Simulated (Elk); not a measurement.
Two Elk runs on Li. Level of theory: DFT, revPBE, all-electron APW+lo, Dirac cores, scalar-relativistic bands in Elk 11.2.3 with local patches.

Command: `OMP_NUM_THREADS=1 elk` The run took about 31 s on 1 thread of a shared machine.

```
tasks
  0
  110
  115
  10

xctype
  21

rgkmax
  6

gmaxvr
  16

lmaxapw
  9

lmaxo
  8

lmaxi
  4

nrmtscf
  2.5

nempty
  4

epspot
  1e-06

epsengy
  0.0001

maxscl
  60

swidth
  0.0005

stype
  3

lradstp
  4

mixtype
  3

hmaxvr
  6

tforce
  .true.

sppath
  './'

avec
  5.62014171386 0.00000000000 0.00000000000
  -2.81007085693 4.86718549706 0.00000000000
  0.00000000000 0.00000000000 9.52286351689

atoms
  1
  'Li.in'
  2
  0.333333333333 0.666666666667 0.250000000000   0.000 0.000 0.000
  0.666666666667 0.333333333333 0.750000000000   0.000 0.000 0.000

ngridk
  13 13 7

wplot
  120 100 1
  -0.55 0.3
```

Muffin-tin radii in the species files: Li 1.80 bohr.

This run converged; total energy -15.0852 Ha, charge error 0.0000 e; sphere charges Li1 2.12, Li2 2.12 e; gap none; 16 SCF iterations.

A second input differs as follows:

```diff
@@ -9,5 +9,5 @@
 
 rgkmax
-  6
+  2.5
 
 gmaxvr
@@ -36,5 +36,5 @@
 
 maxscl
-  60
+  80
 
 swidth
```

**Question.** What is wrong with it, and what happens?

**Answer.** The fault: a plane-wave cutoff (rgkmax) far too low. The run converged; total energy -15.0163 Ha, charge error 0.0000 e; sphere charges Li1 2.11, Li2 2.11 e; gap none; 16 SCF iterations. Such numbers aren't properties of the crystal.
